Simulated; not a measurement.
A first try at a phonon calculation by finite displacements of Hf, space group P6/mmm, using the DFT code, driven from Python.

`phonons_hf.py`
```python
"""Harmonic phonons of Hf."""

from pathlib import Path

import dft as az
import numpy as np
from pymatgen.core import Lattice, Structure
from pymatgen.io.ase import AseAtomsAdaptor

pmg_structure = Structure(
    Lattice([(4.96232954, 0.0, 0.0), (-2.48116477, 4.29750345, 0.0), (0.0, 0.0, 3.08623225)]),
    ["Hf", "Hf", "Hf"],
    [
        (2 / 3, 1 / 3, 0.5),
        (1 / 3, 2 / 3, 0.5),
        (0.0, 0.0, 0.0),
    ],
)
hf = az.Crystal.from_ase(AseAtomsAdaptor.get_atoms(pmg_structure))

# the cell itself: zone-centre modes alone
calc = (
    hf.calculation()
    .functional(az.Functional.PBESOL)
    .pseudopotentials("paw")
    .basis(16 * az.Ha)
    .occupations("cold", width=0.1)  # the run then minimises F = E - TS
    .relax()
    .kpoints(7, 7, 9)
    .phonons("fd", supercell=1, amplitude=0.015)
)
out = calc.run(threads=1, pin="off", runs_dir="runs")
folder = Path(out.output_folder) / "results"
ph = out.phonons

print("modes at Gamma (1/cm):", np.round(ph.gamma_omega_inv_cm, 1) + 0.0)
print(f"{ph.n_members} displaced supercells, sum-rule residual {ph.asr_residual_pre_ev_ang2:.1e} eV/A^2")
optical = np.sort(ph.gamma_omega_inv_cm)
print("imaginary modes at Gamma:", int((optical < -10).sum()), "- highest mode", round(float(optical[-1]), 1), "1/cm")
```

```console
$ python phonons_hf.py
Traceback (most recent call last):
  File "phonons_hf.py", line 30, in <module>
    .phonons("fd", supercell=1, amplitude=0.015)
     ~~~~~~~^^^^^^^^^^^^^^^^^^^^^^^^^^^^^^^^^^^^
  ...
dft.errors.InputError: .phonons: this is already a relax run, and a run has one kind. Branch from the calculation before .relax(…) to get a phonons run with the same settings
```
(Library frames cut from the traceback.)

Why does it end like this?

The fault: two kinds of run are asked of one calculation. The correction:

```diff
--- before
+++ after
@@ -27,3 +27,2 @@
     .occupations("cold", width=0.1)  # the run then minimises F = E - TS
-    .relax()
     .kpoints(7, 7, 9)
```

After the fix:

```console
$ python phonons_hf.py
modes at Gamma (1/cm): [  0.    0.    0.   65.6  76.7  76.7 107.8 122.5 122.5]
4 displaced supercells, sum-rule residual 5.9e-03 eV/A^2
imaginary modes at Gamma: 0 - highest mode 122.5 1/cm
```

Reading the output:
- The cell isn't relaxed first, so the values belong to this volume.
- For a metal this k-point mesh is coarse: on a finer one energies can move by several to tens of meV an atom and pressures by half a GPa or more, differences at one mesh by less.
- Spin-orbit coupling, which matters for elements this heavy, is left out.
- This isn't the structure that Hf takes at ambient conditions.
- The structure is taken as given and the supercell is small; imaginary modes can come from an unrelaxed or unstable start. Phonons of metals also depend on mesh and smearing.
- Finished in 96 s on 1 thread of Arm Neoverse V2, on a shared host, peak memory 0.7 GiB.
